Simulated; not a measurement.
Ca as a strained film

Level of theory: DFT PBE, scalar-relativistic, plane waves, PAW. (420 eV cutoff, 15×15×4 k-mesh, Gaussian smearing of 0.10 eV, no spin polarisation)

Reference structure (relaxed):

```
Ca
1.0
     3.90221    0.00000    0.00000
    -1.95110    3.37941    0.00000
     0.00000    0.00000   12.80856
Ca
4
Direct
  0.00000 0.00000 0.00000
  0.33333 0.66667 0.25000
  0.00000 0.00000 0.50000
  0.66667 0.33333 0.75000
```

The a-b plane is strained alike in both directions, as on a substrate, while c and the atoms relax within the symmetry that the strain leaves. Stress is positive in compression; energies are free energies at the smearing used, per atom. In a metal the modulus and the response of c depend on the k mesh and the smearing, and in simple metals such as Al they can be off by tens of per cent.

```
strain (%) c (Å)  σ in plane (GPa)  ΔE (meV/atom)
      -6.0  13.0430              3.30          46.10
      -4.0  12.9829              1.99          19.43
      -2.0  12.9005              0.91           4.62
      +0.0  12.8086              0.00           0.00
      +2.0  12.7401             -0.77           4.27
      +4.0  12.6183             -1.37          15.95
      +6.0  12.4673             -1.84          33.39
```

Get the biaxial modulus twice, from the stresses and from the energies of the innermost pair.

From stress: M = −Δσ/Δε = (0.91 − (-0.77)) / 0.040 = 42 GPa. Two in-plane directions each store σε/2, so the energy density is Mε²: M = (mean ΔE)/(V ε²) = 4.45 meV / (42.227 Å³ × 0.020²) × 0.16022 GPa Å³/meV = 42 GPa. The two agree.

How well does Mε², with M from the stresses, predict the outermost points?

40.0 meV predicted against 46.1 computed at -6.0 %; 40.0 meV predicted against 33.4 computed at +6.0 %. Compression costs more than stretching, the usual sign of bonds that stiffen as they shorten.

How does c respond, and up to what thickness can a film with 1 % or 2 % misfit stay coherent on a thick substrate?

c answers with ε_c = −0.31 ε. In an isotropic solid that ratio is 2ν/(1 − ν), so ν = r/(2 + r) = 0.14. A film of thickness h stores Mε²h per area, 4.2 mJ/m² per nm at 1 %. The Matthews–Blakeslee balance for pure edge misfit dislocations, h = b/(8πf(1 + ν)) × (ln(h/b) + 1), with b taken as the in-plane vector a = 3.90 Å, solved by iteration, gives 4.8 nm at f = 1 % and 1.7 nm at 2 %. This is an isotropic estimate in which the moduli cancel; the real Burgers vector, glide system, anisotropy and slow kinetics can shift it by a factor of a few, mostly upward.

This form isn't the element's structure at ambient conditions.

Cost: 7 runs of about 5.9 core-minutes in all, on Arm Neoverse V2 (shared hosts).